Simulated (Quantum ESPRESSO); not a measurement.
Crystal: KCaF3.

```
Ca K F
1.0
     4.48173    0.00000    0.00000
     0.00000    4.48173    0.00000
     0.00000    0.00000    4.48173
Ca K F
1 1 3
Direct
  0.00000 0.00000 0.00000
  0.50000 0.50000 0.50000
  0.50000 0.00000 0.00000
  0.00000 0.00000 0.50000
  0.00000 0.50000 0.00000
```

The cell comes from a database or a generator and needn't be the stable form of this composition.

- Program: Quantum ESPRESSO 7.5
- Task: single point
- Functional: PBE
- Potentials or basis: SSSP 1.3 efficiency PBE
- Cutoff: 816 eV
- Density cutoff: 6531 eV
- k mesh: 6 × 6 × 6
- Occupations: fermi-dirac, width 0.05 eV
- Spin: no spin polarisation

On this cell: pressure -0.2 GPa; largest force zero by symmetry; band gap on the k mesh 6.14 eV, indirect (least direct gap 6.31 eV).

The same run follows on a disturbed copy (atoms moved at random, drawn with an rms of 0.05 Å):

```
Ca K F
1.0
     4.48173    0.00000    0.00000
     0.00000    4.48173    0.00000
     0.00000    0.00000    4.48173
Ca K F
1 1 3
Cartesian
  0.0120 -0.0212 0.0024
  2.2377 2.2417 2.3003
  2.2513 0.0195 -0.0484
  0.0468 0.0005 2.2483
  0.0003 2.2087 0.0023
```

**Question.** What does the disturbed cell give?

**Answer.** The energy moves by +0.7 meV/atom; pressure -0.2 GPa; largest force 0.154 eV/Å; band gap on the k mesh 6.14 eV, indirect (least direct gap 6.31 eV).

Forces in eV/Å, atoms in the order of the input:
```
Ca  -0.010 -0.012  0.054
K   -0.007 -0.040  0.010
F    0.029 -0.054  0.011
F   -0.013 -0.048 -0.069
F    0.002  0.154 -0.006
```

A k mesh can miss the band edges.

Run times: of two timed runs behind this (PBE single point; inputs of 5 atoms), the shorter needed 53 s of wall time and the longer 3.8 min, on one thread of Arm Neoverse V2. Launch command: `OMP_NUM_THREADS=1 pw.x -in pw.in > pw.out`. The hosts were shared with other jobs.
